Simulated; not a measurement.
H2O on the (100) surface of Al, space group Fm-3m (No. 225) (top face towards +c; held atoms: 1, 2, 3, 4, 5, 6, 7, 8, 9, 10, 11, 12, 13, 14, 15, 16, 17, 18), two molecules per 71.4 Å². Starting structure (flat, lowest atom O over a hollow over Al site; the molecule's atoms stand last):

```yaml
crystal:
  lattice:
    - [8.44864, 0.00000, 0.00000]
    - [0.00000, 8.44864, 0.00000]
    - [0.00000, 0.00000, 23.97409]
  atoms:
    - { symbol: Al, position: [0.16667, 0.16667, 0.33369] }
    - { symbol: Al, position: [0.16667, 0.50000, 0.33369] }
    - { symbol: Al, position: [0.16667, 0.83333, 0.33369] }
    - { symbol: Al, position: [0.50000, 0.16667, 0.33369] }
    - { symbol: Al, position: [0.50000, 0.50000, 0.33369] }
    - { symbol: Al, position: [0.50000, 0.83333, 0.33369] }
    - { symbol: Al, position: [0.83333, 0.16667, 0.33369] }
    - { symbol: Al, position: [0.83333, 0.50000, 0.33369] }
    - { symbol: Al, position: [0.83333, 0.83333, 0.33369] }
    - { symbol: Al, position: [0.33333, 0.33333, 0.41676] }
    - { symbol: Al, position: [0.33333, 0.66667, 0.41676] }
    - { symbol: Al, position: [0.33333, 0.00000, 0.41676] }
    - { symbol: Al, position: [0.66667, 0.33333, 0.41676] }
    - { symbol: Al, position: [0.66667, 0.66667, 0.41676] }
    - { symbol: Al, position: [0.66667, 0.00000, 0.41676] }
    - { symbol: Al, position: [0.00000, 0.33333, 0.41676] }
    - { symbol: Al, position: [0.00000, 0.66667, 0.41676] }
    - { symbol: Al, position: [0.00000, 0.00000, 0.41676] }
    - { symbol: Al, position: [0.50000, 0.50000, 0.50910] }
    - { symbol: Al, position: [0.50000, 0.83333, 0.50910] }
    - { symbol: Al, position: [0.50000, 0.16667, 0.50910] }
    - { symbol: Al, position: [0.83333, 0.50000, 0.50910] }
    - { symbol: Al, position: [0.83333, 0.83333, 0.50910] }
    - { symbol: Al, position: [0.83333, 0.16667, 0.50910] }
    - { symbol: Al, position: [0.16667, 0.50000, 0.50910] }
    - { symbol: Al, position: [0.16667, 0.83333, 0.50910] }
    - { symbol: Al, position: [0.16667, 0.16667, 0.50910] }
    - { symbol: Al, position: [0.66667, 0.66667, 0.59672] }
    - { symbol: Al, position: [0.66667, 0.00000, 0.59672] }
    - { symbol: Al, position: [0.66667, 0.33333, 0.59672] }
    - { symbol: Al, position: [0.00000, 0.66667, 0.59672] }
    - { symbol: Al, position: [0.00000, 0.00000, 0.59672] }
    - { symbol: Al, position: [0.00000, 0.33333, 0.59672] }
    - { symbol: Al, position: [0.33333, 0.66667, 0.59672] }
    - { symbol: Al, position: [0.33333, 0.00000, 0.59672] }
    - { symbol: Al, position: [0.33333, 0.33333, 0.59672] }
    - { symbol: O, position: [0.83333, 0.16667, 0.67848] }
    - { symbol: H, position: [0.84447, 0.28334, 0.67848] }
    - { symbol: H, position: [0.94351, 0.12666, 0.67848] }
    - { symbol: O, position: [0.33333, 0.66667, 0.69600] }
    - { symbol: H, position: [0.26195, 0.75962, 0.69600] }
    - { symbol: H, position: [0.44122, 0.71249, 0.69600] }
```

Level of theory: DFT PBE+D3(BJ), scalar-relativistic, plane waves, PAW. Cutoff 420 eV; k points 3×3×1 on the computed 42-atom cell (Γ-centred); Gaussian smearing, width 0.10 eV; no spin polarisation. The cell repeats along c with a dipole correction in the vacuum.

E_ads is per molecule, from the clean relaxed slab and the free relaxed molecule; negative means bound; no zero-point or thermal terms, forces under 0.04 eV/Å, and the free molecule is spin-polarised where open-shell. Heights count from the highest slab atom.

(1) What does it relax to?

Each end is the local minimum that its start leads to.

Answers

(1) E_ads = -0.49 eV; the molecule stays whole. Final structure after 45 steps:

```yaml
crystal:
  lattice:
    - [8.44864, 0.00000, 0.00000]
    - [0.00000, 8.44864, 0.00000]
    - [0.00000, 0.00000, 23.97409]
  atoms:
    - { symbol: Al, position: [0.16667, 0.16667, 0.33369] }
    - { symbol: Al, position: [0.16667, 0.50000, 0.33369] }
    - { symbol: Al, position: [0.16667, 0.83333, 0.33369] }
    - { symbol: Al, position: [0.50000, 0.16667, 0.33369] }
    - { symbol: Al, position: [0.50000, 0.50000, 0.33369] }
    - { symbol: Al, position: [0.50000, 0.83333, 0.33369] }
    - { symbol: Al, position: [0.83333, 0.16667, 0.33369] }
    - { symbol: Al, position: [0.83333, 0.50000, 0.33369] }
    - { symbol: Al, position: [0.83333, 0.83333, 0.33369] }
    - { symbol: Al, position: [0.33333, 0.33333, 0.41676] }
    - { symbol: Al, position: [0.33333, 0.66667, 0.41676] }
    - { symbol: Al, position: [0.33333, 0.00000, 0.41676] }
    - { symbol: Al, position: [0.66667, 0.33333, 0.41676] }
    - { symbol: Al, position: [0.66667, 0.66667, 0.41676] }
    - { symbol: Al, position: [0.66667, 0.00000, 0.41676] }
    - { symbol: Al, position: [0.00000, 0.33333, 0.41676] }
    - { symbol: Al, position: [0.00000, 0.66667, 0.41676] }
    - { symbol: Al, position: [0.00000, 0.00000, 0.41676] }
    - { symbol: Al, position: [0.49867, 0.50080, 0.50939] }
    - { symbol: Al, position: [0.49887, 0.83139, 0.50958] }
    - { symbol: Al, position: [0.50037, 0.16708, 0.50793] }
    - { symbol: Al, position: [0.83342, 0.49938, 0.50850] }
    - { symbol: Al, position: [0.83447, 0.83277, 0.50834] }
    - { symbol: Al, position: [0.83451, 0.16697, 0.50846] }
    - { symbol: Al, position: [0.16809, 0.50070, 0.50985] }
    - { symbol: Al, position: [0.16858, 0.83085, 0.51011] }
    - { symbol: Al, position: [0.16680, 0.16624, 0.50828] }
    - { symbol: Al, position: [0.66522, 0.66614, 0.59446] }
    - { symbol: Al, position: [0.66909, 0.00107, 0.59435] }
    - { symbol: Al, position: [0.66726, 0.33330, 0.59635] }
    - { symbol: Al, position: [0.99798, 0.66571, 0.59494] }
    - { symbol: Al, position: [0.00174, 0.99906, 0.59675] }
    - { symbol: Al, position: [0.00032, 0.33202, 0.59640] }
    - { symbol: Al, position: [0.33243, 0.66383, 0.60837] }
    - { symbol: Al, position: [0.33480, 0.00141, 0.59387] }
    - { symbol: Al, position: [0.33397, 0.33255, 0.59492] }
    - { symbol: O, position: [0.53426, 0.87830, 0.72832] }
    - { symbol: H, position: [0.51678, 0.96539, 0.70177] }
    - { symbol: H, position: [0.63340, 0.83304, 0.71449] }
    - { symbol: O, position: [0.32579, 0.67280, 0.69232] }
    - { symbol: H, position: [0.21966, 0.70052, 0.70503] }
    - { symbol: H, position: [0.40350, 0.75309, 0.70891] }
```

Wall times, where recorded: PBE+D3(BJ) cell relaxation, 2.6 s on 2 threads; PBE+D3(BJ) single point (3 runs, 6 to 42 atoms), 3.4 to 17 s each on 4 threads; PBE+D3(BJ) relaxation (4 runs, 36 to 42 atoms), 46 s to 13 min each on 4 threads. They ran on Intel Xeon 6975P-C (Granite Rapids) or Intel Xeon Platinum 8488C (Sapphire Rapids). Launch command of the longest: `dft run input.yaml --threads 4 --pin off --max-ram 10240MiB --backend cpu --events-out ev --progress --plain --runs-dir out`. The times give a sense of scale, and aren't a controlled comparison. The hosts were shared with other jobs. The program was a development build.
